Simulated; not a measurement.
NiO2:

```
CELL_PARAMETERS angstrom
2.82638 0.01899 0.01705
-1.39674 2.40945 0.01536
0.02813 0.04550 4.58321
ATOMIC_POSITIONS crystal
Ni 0.00000 0.00000 0.50000
O 0.33333 0.66667 0.29396
O 0.66667 0.33333 0.70604
```

The cell comes from a database or a generator and needn't be the stable form of this composition.

The cell isn't the ideal one: cell strained at random at fixed volume.

| Item | Value |
| --- | --- |
| Program | unnamed code |
| Task | relaxation of the atoms |
| Functional | RPBE |
| Dispersion | D3(BJ) |
| Potentials or basis | all-electron LAPW, relativistic spinors |
| Basis error allowed | 0.002 eV/atom |
| k mesh | 8 × 8 × 4 |
| Occupations | fermi-dirac, width 0.05 eV |
| Spin | non-collinear spin, ferromagnetic start, spin-orbit coupling |
| Starting moments | [[0.0, 0.0, 1.0], [0.0, 0.0, 0.0], [0.0, 0.0, 0.0]] μB |
| Hubbard terms | Ni d U = 4.5 eV |

At the start: volume 10.44 Å³/atom.

Q: Where does the relaxation end?

A: Over 4 steps the energy falls by 6.5 meV/atom; space group C2/m (No. 12, to 0.05 Å); moment 0.00 μB per cell.

The path:
```csv
step,energy change (eV),largest force (eV/Å)
1,0.0000,0.5828
2,-0.0122,0.3437
3,-0.0194,0.0023
4,-0.0194,0.0026
```

Final structure:
```
Ni O
1.0
     2.82638    0.01899    0.01705
    -1.39674    2.40945    0.01536
     0.02813    0.04550    4.58321
Ni O
1 2
Direct
  0.00000 0.00000 0.50000
  0.34405 0.67627 0.28985
  0.65595 0.32373 0.71015
```

Caveat: the magnetic state may not be the lowest; U is the effective U less J, on atomic orbitals that reach past the spheres; the starting moments weren't kept.

The RPBE+D3(BJ)+U relaxation with spin-orbit coupling behind this (3 atoms in its input) needed 5.2 min of wall time on 4 threads of Intel Xeon 6975P-C (Granite Rapids), with a peak memory of 1.4 GiB. Launch command: `dft run input.yaml --threads 4 --pin off --max-ram 10240MiB --backend cpu --events-out ev --progress --plain --runs-dir out`. The host was shared with other jobs. The program was a development build.
